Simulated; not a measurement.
Runs of the program on TaSe2. The structure is trigonal, space group P-3m1 (No. 164). Conventional cell: a = 3.510 Å, b = 3.510 Å, c = 6.600 Å, α = 90.00°, β = 90.00°, γ = 120.00°. Ta (site symmetry -3m) has 6 Se at 2.60 Å as nearest neighbours. Se (site symmetry 3m) has 3 Ta at 2.60 Å as nearest neighbours. The cell is a database's computed one.

```tsv
task	level	spin	cell	k mesh	cutoff (eV)	points for each segment of the path	atoms under strain	gap on the mesh (eV)	pressure (GPa)	relaxed volume (Å³/atom)	largest force (eV/Å)
relaxation of cell and atoms	BLYP	off	relaxed	9 × 9 × 4	420	-	-	-	0.0	(b)	-
band structure	revPBE	off	as given	9 × 9 × 4	420	14	-	none	2.9	-	0.37
band structure	r2SCAN	off	as given	9 × 9 × 4	500	14	-	none	-0.2	-	0.01
elastic constants	LDA	off	as given	7 × 7 × 3	420	-	relaxed	none	-4.1	-	-
band structure	BLYP	off	as given	9 × 9 × 4	420	14	-	none	6.1	-	0.55
relaxation of cell and atoms	revPBE	off	relaxed	9 × 9 × 4	420	-	-	-	0.0	(a)	-
phonons	LDA	off	as given	7 × 7 × 3	420	-	-	none	-	-	-
band structure	r2SCAN	SOC, no magnetisation	as given	7 × 7 × 3	500	14	-	none	-0.2	-	(c)
```

Alike in all rows: potentials or basis built-in PAW; smearing fermi-dirac 0.05 eV.

Task: Fill in the values left out.

Result: (a) 30.90; (b) 36.81; (c) 0.02.

Caveats: the PAW data sets come from PBE, with cores solved anew for the run's functional, which leaves a small shift of forces and pressure; spin-orbit coupling is left out, which moves the levels of the heavy elements (some runs); the volume moved by over 15 % (some runs); the plane-wave basis is chosen anew once the cell has moved, so the energies of steps on either side of that aren't comparable (some runs); this functional lacks dispersion, which binds the layers, so the pressure and a relaxed spacing across them are unreliable, and here the layers came unbound (some runs); this functional lacks dispersion, which binds the layers, so the pressure and a relaxed spacing across them are unreliable (some runs); the cell is more than 3 GPa from zero pressure, which shifts response properties (some runs).

A k mesh can miss the band edges, and rows without SOC leave out spin-orbit coupling on Se, Ta.

A gap of «none» marks a metal or a gap under the smearing width.

Runs at the PBE level aren't shown here.

Time and hardware: 8 timed runs behind this took 3.9 to 60 s of wall time each (median 17 s), on 2 threads of various AMD EPYC, Arm Neoverse and Intel Xeon processors. For example: BLYP band structure (3 atoms), 3.9 s; revPBE band structure (3 atoms), 5.1 s; LDA phonon run, 17 s; LDA elastic-constant run (3 atoms), 17 s; BLYP cell relaxation (3 atoms), 50 s; r2SCAN band structure with spin-orbit coupling (3 atoms), 60 s. Launch command: `dft run input.yaml --threads 2 --pin off --max-ram 5632MiB --backend cpu --events-out ev --progress --plain --runs-dir out`. The times give a sense of scale, and aren't a controlled comparison. The hosts were shared with other jobs. The program was a development build.
